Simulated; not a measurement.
# K2Te: where the heat goes in a short trajectory

All numbers below come from DFT PBEsol, scalar-relativistic, plane waves, PAW. Cutoff 420 eV, Γ-centred 1×1×1 k-points, Fermi–Dirac smearing of 0.02 eV. The mesh is coarse. No spin polarisation.

18 atoms start on the lattice sites below (V = 812.6 Å³, 1.00 times the source cell's; static pressure -0.30 GPa, largest force component 0.01 eV/Å) with velocities drawn for 200 K; Langevin thermostat aiming at the same temperature, fixed cell, 84 steps of 3 fs.

```
K Te
1.0
     4.07600   -8.15200   -4.07600
     8.15200   -4.07600    4.07600
    -4.07600   -8.15200    4.07600
K Te
12 6
Direct
  0.54167 0.66667 0.37500
  0.37500 0.00000 0.87500
  0.20833 0.33333 0.37500
  0.04167 0.66667 0.87500
  0.87500 0.00000 0.37500
  0.70833 0.33333 0.87500
  0.95833 0.33333 0.12500
  0.79167 0.66667 0.62500
  0.62500 0.00000 0.12500
  0.45833 0.33333 0.62500
  0.29167 0.66667 0.12500
  0.12500 0.00000 0.62500
  0.83333 0.33333 0.50000
  0.66667 0.66667 0.00000
  0.50000 0.00000 0.50000
  0.33333 0.33333 0.00000
  0.16667 0.66667 0.50000
  0.00000 0.00000 0.00000
```

| t (fs) | T (K) | kinetic energy (meV/atom) | potential energy over the first frame (meV/atom) | P with the kinetic part (GPa) |
| --- | --- | --- | --- | --- |
| 0.0 | 189 | 24.4 | 0.0 | -0.24 |
| 18.0 | 169 | 21.8 | 2.5 | -0.22 |
| 36.0 | 150 | 19.4 | 8.3 | -0.17 |
| 54.0 | 104 | 13.5 | 15.1 | -0.12 |
| 72.0 | 77 | 9.9 | 20.5 | -0.08 |
| 90.0 | 84 | 10.9 | 22.2 | -0.06 |
| 108.0 | 93 | 12.0 | 21.3 | -0.07 |
| 126.0 | 115 | 14.8 | 19.6 | -0.09 |
| 144.0 | 127 | 16.4 | 18.3 | -0.10 |
| 162.0 | 135 | 17.4 | 17.4 | -0.11 |
| 180.0 | 175 | 22.7 | 17.6 | -0.10 |
| 198.0 | 172 | 22.2 | 18.1 | -0.09 |
| 216.0 | 138 | 17.9 | 19.0 | -0.09 |
| 234.0 | 162 | 20.9 | 17.8 | -0.09 |
| 252.0 | 193 | 24.9 | 17.5 | -0.07 |

T counts 3N degrees of freedom. Means over every step of the second half, not only the rows shown: T = 149 K, kinetic energy 19.3 meV/atom, potential energy 18.1 meV/atom, P = -0.09 GPa.

Question: Does the potential energy follow equipartition for harmonic vibrations?

Answer: In a harmonic crystal each vibration holds as much potential as kinetic energy on average; T is counted on all 3N degrees of freedom here, and the thermostat also drives the centre of mass, which has no potential energy, so the share is (N − 1)/N of the kinetic energy, 18.2 meV/atom. The run has 18.1, a ratio of 0.99. That is near one, as for a crystal vibrating about its sites. So short a run gives a rough mean. T is still well under the temperature that the thermostat aims for.

Question: Split the rise of pressure into the kinetic part and the rest. Can a thermal Grüneisen parameter be estimated?

Answer: The program counts the kinetic part as N k_B T/V = 0.05 GPa. The pressure lies 0.20 GPa over the static one in all, so the forces add 0.16 GPa. For a harmonic mode with ω ∝ V^(−γ) and an amplitude that scales with the cell, the forces add (2γ − 2/3)U/V, which needs no equipartition; when U equals the kinetic energy K, this and the kinetic part 2K/(3V) sum to the Mie–Grüneisen γE_th/V. With U = N × 18.1 meV, γ = 1/3 + V ΔP_forces/(2U) = 1.56, for harmonic vibrations a mean over the modes weighted by their potential energy, for uniform scaling of the cell (in a layered or otherwise anisotropic crystal this differs from γ under hydrostatic pressure). Most solids fall between 1 and 3, and tetrahedral, framework and layered ones often lower; anharmonic motion and pressure swings in a cell of 18 atoms make this value uncertain by tenths or more.

Cost: 1 run of about 4 core-minutes (earlier runs that led there not counted), on Intel Xeon 6975P-C (Granite Rapids) (shared hosts).